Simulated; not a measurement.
# TiB: pressure up to the limit of the methods

The task here is to estimate one member of a computed series from the others.

Method: DFT r²SCAN, with the methods named in each step.

## The system as given

The structure is cubic, space group F-43m (No. 216). Conventional cell: a = 4.202 Å, b = 4.202 Å, c = 4.202 Å, α = 90.00°, β = 90.00°, γ = 90.00°. Ti (site symmetry -43m) is surrounded by 4 B at 1.82 Å. Around B (site symmetry -43m) lie 4 Ti at 1.82 Å.

Coordinates:

```cif
data_structure
_symmetry_space_group_name_H-M 'P 1'
_symmetry_Int_Tables_number 1
_cell_length_a 2.9713
_cell_length_b 2.9713
_cell_length_c 2.9713
_cell_angle_alpha 60.000
_cell_angle_beta 60.000
_cell_angle_gamma 60.000
_cell_volume 18.55
loop_
_atom_site_label
_atom_site_type_symbol
_atom_site_fract_x
_atom_site_fract_y
_atom_site_fract_z
_atom_site_occupancy
Ti1 Ti 0.25000 0.25000 0.25000 1
B1 B 0.00000 0.00000 0.00000 1
```

Whether this phase is the stable one at these pressures isn't tested.

Atoms are numbered in the order of the input: Ti1, B2.

The first run:

File input.yaml:

```yaml
crystal:
  lattice:
    - [0.0, 2.101, 2.101]
    - [2.101, 0.0, 2.101]
    - [2.101, 2.101, 0.0]
  atoms:
    - { symbol: Ti, position: [0.25, 0.25, 0.25] }
    - { symbol: B, position: [0.0, 0.0, 0.0] }
kpoints:
  mp_grid: { grid: [15, 15, 15] }
  band_path:
    path:
      - [0.0, 0.0, 0.0]
      - [-0.5, -0.5, 0.0]
      - [-0.375, -0.375, 0.25]
      - [-0.375, 0.0, 0.375]
      - [0.0, 0.0, 0.0]
      - [0.0, 0.0, 0.5]
      - [-0.5, -0.25, 0.25]
      - [-0.5, -0.5, 0.0]
    npoints: 14
scf:
  occupations: { method: fermi_dirac, width: 0.05 }
hamiltonian:
  xc: r2scan
  pseudopotentials: { kind: all_electron, lapw: { basis_error: 0.001 } }
output:
  forces: true
  stress: true
  eigenvalues: true
  populations: true
```

Command:

```sh
$ dft run input.yaml --threads 1 --pin off --max-ram 2048MiB --backend cpu --events-out ev --progress --plain --runs-dir out
```

Steps of the session up to this table: The reference volume, LAPW; Volume scaled by 1, crystal datasets; Volume scaled by 0.85, LAPW; Volume scaled by 0.8, LAPW; Volume scaled by 0.45, LAPW; Volume scaled by 0.45, crystal datasets.

One of the session's tables, all rows but one given; the rest of the session is left out.

| method | volume over the first | volume (Å³/atom) | pressure (GPa) |
| --- | --- | --- | --- |
| LAPW | 1 | 9.274 | 121.20 |
| LAPW | 0.85 | 7.883 | 208.90 |
| LAPW | 0.8 | 7.419 | 250.75 |
| LAPW | 0.45 | 4.173 | 1058.43 |
| PAW | 1 | 9.274 | 121.17 |
| PAW | 0.85 | 7.883 | 208.78 |
| PAW | 0.8 | 7.419 | 250.58 |
| PAW | 0.45 | ? | ? |
| crystal datasets | 1 | 9.274 | 121.20 |
| crystal datasets | 0.45 | 4.173 | 1058.43 |

Q: Estimate the row for PAW, 0.45 from the others.

**Answer.** volume (Å³/atom): 4.173; pressure (GPa): 1042.53.

Caveats from the session: Warnings in the runs' records: crystal datasets made.

Cost: 10 timed runs behind this (inputs of 2 atoms) took 7.4 to 38 s of wall time each (median 30 s), on one thread of Arm Neoverse V1. The hosts were shared with other jobs. The program was a development build.
